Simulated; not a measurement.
# Ga2AsP: relaxation of cell and atoms with PBEsol+D3(BJ)-ATM

The system is Ga2AsP.

```
As Ga P
1.0
     1.96511    1.13456    6.41726
    -1.96511    1.13456    6.41726
     0.00000   -2.26911    6.41726
As Ga P
1 2 1
Direct
  0.87507 0.87507 0.87507
  0.49751 0.49751 0.49751
  0.00244 0.00244 0.00244
  0.37498 0.37498 0.37498
```

The cell comes from a database or a generator and needn't be the stable form of this composition.

- Program: an electronic-structure code
- Task: relaxation of cell and atoms
- Functional: PBEsol
- Dispersion: D3(BJ)-ATM
- Potentials or basis: built-in PAW
- Cutoff: 420 eV (not typed: the program's choice for these potentials)
- k mesh: 8 × 8 × 8
- Occupations: fermi-dirac, width 0.05 eV
- Spin: no spin polarisation

```json
{
 "Relaxed volume": "20.82 Å³/atom",
 "Relaxed cell": "a = 6.740 Å, b = 6.740 Å, c = 6.740 Å, α = 33.54°, β = 33.54°, γ = 33.54°",
 "Space group after relaxing (to 0.05 Å)": "R3m (No. 160)",
 "Energy gained by relaxing": "4.7 meV/atom",
 "Ionic steps": "4",
 "Pressure after relaxing": "0.0 GPa",
 "Largest force after relaxing": "0.006 eV/Å",
 "Band gap on the k mesh": "1.10 eV, direct"
}
```

Forces on the atoms (eV/Å):
```
As   0.000  0.000  0.003
Ga   0.000  0.000  0.006
Ga   0.000  0.000 -0.006
P    0.000  0.000 -0.003
```

The path:
| step | energy change (eV) | largest force (eV/Å) | volume (Å³) |
| --- | --- | --- | --- |
| 1 | 0.0000 | 0.0241 | 85.84 |
| 2 | -0.0185 | 0.0339 | 83.82 |
| 3 | -0.0195 | 0.0060 | 83.26 |
| 4 | -0.0190 | 0.0061 | 83.26 |

Final structure:
```xyz
4
Lattice="1.9449 1.1229 6.3546 -1.9449 1.1229 6.3546 0.0000 -2.2457 6.3546" Properties=species:S:1:pos:R:3 pbc="T T T"
As    0.0000    0.0000   16.6856
Ga    0.0000    0.0000    9.4817
Ga    0.0000    0.0000    0.0489
P     0.0000    0.0000    7.1452
```

Levels at points of the mesh, in eV from the valence-band top:
| k point | band 21 | band 22 | band 23 | band 24 | band 25 | band 26 |
| --- | --- | --- | --- | --- | --- | --- |
| (0.00, 0.00, 0.00) | -0.12 | 0.00 | 0.00 | 1.10 | 1.31 | 3.60 |
| (0.00, 0.00, -0.50) | -3.42 | -2.47 | -1.98 | 1.89 | 2.39 | 4.69 |
| (0.00, -0.50, -0.50) | -2.91 | -1.27 | -1.23 | 1.17 | 1.27 | 1.58 |
| (-0.50, -0.50, -0.50) | -1.12 | -0.48 | -0.48 | 1.47 | 1.98 | 4.28 |

It took 39 s on 2 threads of Arm Neoverse V1 (shared host), peak memory 0.44 GiB.

Caveat: the plane-wave basis is chosen anew once the cell has moved, so the energies of steps on either side of that aren't comparable; the PAW data sets come from PBE, with cores solved anew for the run's functional, which leaves a small shift of forces and pressure. PBEsol gaps usually lie below the measured ones, often by a third to a half.
